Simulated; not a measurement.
## Structure relaxation of Rb2SnCl6

Level of theory: DFT PBE, scalar-relativistic, plane waves, PAW.

The start is a database structure of Rb2SnCl6, space group Fm-3m (No. 225).

The final relaxation ran on this input, with the default PAW datasets:

```yaml
crystal:
  lattice:
    - [0.0, 5.2182596382, 5.2182596382]
    - [5.2182596382, 0.0, 5.2182596382]
    - [5.2182596382, 5.2182596382, 0.0]
  atoms:
    - { symbol: Rb, position: [0.25, 0.25, 0.25] }
    - { symbol: Rb, position: [0.75, 0.75, 0.75] }
    - { symbol: Sn, position: [0.0, 0.0, 0.0] }
    - { symbol: Cl, position: [0.7632282355, 0.2367717645, 0.2367717645] }
    - { symbol: Cl, position: [0.2367717645, 0.7632282355, 0.2367717645] }
    - { symbol: Cl, position: [0.2367717645, 0.7632282355, 0.7632282355] }
    - { symbol: Cl, position: [0.7632282355, 0.2367717645, 0.7632282355] }
    - { symbol: Cl, position: [0.2367717645, 0.2367717645, 0.7632282355] }
    - { symbol: Cl, position: [0.7632282355, 0.7632282355, 0.2367717645] }
basis:
  ecutwfc: 420
kpoints:
  mp_grid: { grid: [4, 4, 4] }
hamiltonian:
  xc: pbe
scf:
  occupations: { method: gaussian, width: 0.02 }
output:
  forces: true
  stress: true
  eigenvalues: true
relax:
  adjacent_minimum: "off"
  f_tol: 0.01
  max_steps: 80
  cell: { stress_tol: 0.05 }
```

Launched as:

```bash
dft run input.yaml --threads 1 --pin off --max-ram 2560MiB --backend cpu --events-out ev --progress --plain --runs-dir out
```

The run took 26 s on 1 thread of Intel(R) Xeon(R) Platinum 8259CL CPU @ 2.50GHz (Skylake/Cascade Lake) (shared host), peak memory 0.59 GiB.

End of the output:

```
SCF converged after 4 iterations
Free energy (F): -19049.332028 eV
Harris-Foulkes:  -19049.332028 eV  (|F-HF|=6.91e-11)
Internal energy: -19049.332028 eV  (E = F + TS)
E sigma→0 (E₀):  -19049.332028 eV
Fermi energy:    2.676759 eV
--- Per-component energies (eV) ---
  E_band       = -504.203155
  E_kinetic    = 1537.498226
  E_local      = -4531.749429  (includes V_loc(G=0)·N_el)
  E_nonlocal   = 486.776493
  E_hartree    = 1762.621865
  E_xc         = -1284.170113
  E_vxc        = -1099.469130  (∫ρ·V_xc dr)
  E_paw        = -13335.780302  (= ΣΔE_a)
  E_vpaw       = -422.503575  (= ΣTr[D̂ρ^β])
  E_aug_tail   = 0.000540  (compensation charges beyond the density's cutoff)
  E_ewald      = -3684.529308
  E_smearing   =  0.000000  (= −TS)
  E_closure    = 0.000000  (closes the sum)
  Σ components = -19049.332028   (vs F -19049.332028, Δ=0.00e0)
--- Forces (eV/Å), atoms counted from 1 ---
  atom   1  Rb     0.00000000     0.00000000     0.00000000
  atom   2  Rb     0.00000000     0.00000000     0.00000000
  atom   3  Sn     0.00000000     0.00000000     0.00000000
  atom   4  Cl    -0.00071708     0.00000000     0.00000000
  atom   5  Cl     0.00000000    -0.00071708     0.00000000
  atom   6  Cl     0.00071708     0.00000000     0.00000000
  atom   7  Cl     0.00000000     0.00071708     0.00000000
  atom   8  Cl     0.00000000     0.00000000    -0.00071708
  atom   9  Cl     0.00000000     0.00000000     0.00071708
  max |Σ_I F_I| component: 2.96e-18 eV/Å
--- Stress (GPa, compression-positive) ---
        0.004962       0.000000       0.000000
        0.000000       0.004962       0.000000
        0.000000       0.000000       0.004962
  P = ⅓ Tr σ = 0.0050 GPa (0.050 kbar)
--- Relaxed structure (3 steps of the walk, 3 accepted, 1 SCFs on fresh bases) ---
  F+E_penalty+E_count = -19049.33202794 eV   max|allowed force component| = 7.171e-4 eV/Å   (the final SCF, on the basis selected at the relaxed cell)
  cell:  # Å, volume = 284.7372 Å³
    - [0.000000, 5.221614, 5.221614]
    - [5.221614, 0.000000, 5.221614]
    - [5.221614, 5.221614, 0.000000]
  atoms:
    - { symbol: Rb, position: [0.250000, 0.250000, 0.250000] }
    - { symbol: Rb, position: [0.750000, 0.750000, 0.750000] }
    - { symbol: Sn, position: [0.000000, 0.000000, 0.000000] }
    - { symbol: Cl, position: [0.763158, 0.236842, 0.236842] }
    - { symbol: Cl, position: [0.236842, 0.763158, 0.236842] }
    - { symbol: Cl, position: [0.236842, 0.763158, 0.763158] }
    - { symbol: Cl, position: [0.763158, 0.236842, 0.763158] }
    - { symbol: Cl, position: [0.236842, 0.236842, 0.763158] }
    - { symbol: Cl, position: [0.763158, 0.763158, 0.236842] }
```

Absolute energies hang on the potentials; compare differences alone.

The result has space group Fm-3m (No. 225). Rb has 12 Cl at 3.69 Å; Sn is coordinated by 6 Cl at 2.47 Å; around Cl lie 1 Sn at 2.47 Å.

Against the elements it lies at -1.528 eV/atom. The zero of energy is the elements' standard structures at the same level (Cl₂ as a molecule); no fitted shifts are applied.

A structure relaxed within its symmetry needn't be a true minimum.